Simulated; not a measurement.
## K2Se

Method: PBE, scalar-relativistic; no spin polarisation; PAW, 420 eV, 8×8×8 k-mesh, Gaussian smearing of 0.05 eV; PAW files: the program's generated set soft_2.

```
CELL_PARAMETERS angstrom
0.00000 3.87327 3.87327
3.87327 0.00000 3.87327
3.87327 3.87327 0.00000
ATOMIC_POSITIONS crystal
K 0.25000 0.25000 0.25000
K 0.75000 0.75000 0.75000
Se 0.00000 0.00000 0.00000
```

The chain of runs began from a cell as deposited in COD, expanded in volume.

The run above is the reference. The same cell was run again with other input settings; several of them aren't fit for production, so the rows show the settings' effect and aren't properties of the material.

| keys changed | outcome | ΔE (meV/atom) | P (GPa) | gap on the mesh (eV) | cell moment (μB) | largest force component (eV/Å) | SCF iterations | rough core-seconds | new warnings |
| --- | --- | --- | --- | --- | --- | --- | --- | --- | --- |
| none (reference) | converged | 0.0 | 0.0 | 2.09 | – | 0.000 | – | – | – |
| scf.n_extra_bands: 32 | converged | 0.0 | 0.0 | 2.09 | – | 0.000 | 8 | 4 | – |
| kpoints.mp_grid.grid: [8, 8, 8] → [10, 10, 10]; scf.occupations.width: 0.05 → null; scf.occupations.method: "gaussian" → "tetrahedron_uncorrected"; scf.algorithm: "density_mixing" | converged | 0.0 | 0.0 | 2.09 | – | 0.000 | 6 | 5 | band table not solved further |

These changes also left energy (to 0.1 meV/atom), pressure, gap, moment and forces as in the reference: kpoints.mp_grid.grid: [8, 8, 8] → [10, 10, 10] | kpoints.mp_grid.grid: [8, 8, 8] → [6, 6, 6] | scf.occupations.width: 0.05 → null; scf.occupations.method: "gaussian" → "tetrahedron_uncorrected".

ΔE is the energy with the smearing extrapolated to zero. It is left out where the change alters the Hamiltonian or the spin treatment. The varied runs start from atomic densities (corrected by the program's trained start where that serves), with the default search for lower states unless a row changes it.

Task: What happens with these changes: basis.ecutwfc: 420 → "600 eV"; hamiltonian.dispersion: "d3bj"; scf.eigensolver.kind: "davidson"; basis.precision: "f64"?

Result: outcome converged, P (GPa) -0.9, gap on the mesh (eV) 2.09, largest force component (eV/Å) 0.000, SCF iterations 6, rough core-seconds 6.

Task: What happens with these changes: kpoints.mp_grid.grid: [8, 8, 8] → [3, 3, 3]; hamiltonian.xc: "pbe" → "lda"; basis.xc_grid: 1?

Result: outcome converged, P (GPa) -1.8, gap on the mesh (eV) 1.84, largest force component (eV/Å) 0.000, SCF iterations 6, rough core-seconds 0.7.

The pair part of a dispersion correction pulls inward (a three-body part mostly pushes out), and in metals and ionic crystals with large ions it often overbinds.

2 further runs (cut off, refused for memory, with changed atoms or starts, or in doubt) are left out.

Of the reference: Kohn–Sham gaps of semilocal functionals lie under measured ones, often by a third or more.

Hardware used for the timed runs behind this: 2 threads of Arm Neoverse V2. The hosts were shared, and the program was a development build.
